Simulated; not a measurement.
Density of states of NaHF2 (R-3m, a = 3.474 Å, b = 3.474 Å, c = 13.827 Å, α = 90.00°, β = 90.00°, γ = 120.00°), in states per eV and primitive cell, averaged over bins of 0.5 eV. Method: DFT PBE+D3(BJ), scalar-relativistic, plane waves, PAW.

Settings: cutoff 420 eV, Γ-centred mesh 9×9×9 on the computed 4-atom cell, Gaussian smearing of 0.02 eV; no spin polarisation.

The cell is relaxed at this level. The states (both spins) are summed by tetrahedra on a 14×14×14 mesh at the self-consistent density. Energies are bin centres; the table starts no lower than −8 eV and ends at 6 eV, or lower where the solved bands end.

The gap is 6.94 eV at this level, with the zero inside it.

```csv
E − E_F (eV),total,F 2p,Na 3s,H 1s,F 2s
-7.80,2.98,2.33,0.02,0.41,0.17
-7.30,0.00,0.00,0.00,0.00,0.00
-6.80,0.00,0.00,0.00,0.00,0.00
-6.30,0.00,0.00,0.00,0.00,0.00
-5.80,0.00,0.00,0.00,0.00,0.00
-5.30,0.00,0.00,0.00,0.00,0.00
-4.80,3.09,2.95,0.11,0.00,0.01
-4.30,7.25,7.12,0.07,0.00,0.01
-3.80,9.19,9.13,0.01,0.00,0.00
-3.30,0.47,0.47,0.00,0.00,0.00
-2.80,0.00,0.00,0.00,0.00,0.00
-2.30,0.00,0.00,0.00,0.00,0.00
-1.80,0.00,0.00,0.00,0.00,0.00
-1.30,0.00,0.00,0.00,0.00,0.00
-0.80,0.00,0.00,0.00,0.00,0.00
-0.30,0.00,0.00,0.00,0.00,0.00
0.20,0.00,0.00,0.00,0.00,0.00
0.70,0.00,0.00,0.00,0.00,0.00
1.20,0.00,0.00,0.00,0.00,0.00
1.70,0.00,0.00,0.00,0.00,0.00
2.20,0.00,0.00,0.00,0.00,0.00
2.70,0.00,0.00,0.00,0.00,0.00
3.20,0.00,0.00,0.00,0.00,0.00
3.70,0.07,0.00,0.05,0.00,0.01
4.20,0.16,0.01,0.11,0.01,0.02
4.70,0.24,0.01,0.16,0.03,0.03
5.20,0.34,0.02,0.19,0.06,0.04
5.70,0.40,0.03,0.21,0.07,0.04
```

The columns after the total are the Löwdin projections on the occupied valence shells of the potentials. The rest of the total lies in shells that are empty in the free atom, which aren't projected, and between the atoms.

Cost: 1 run of about 0.59 core-minutes, on Intel Xeon Platinum 8488C (Sapphire Rapids) (shared hosts).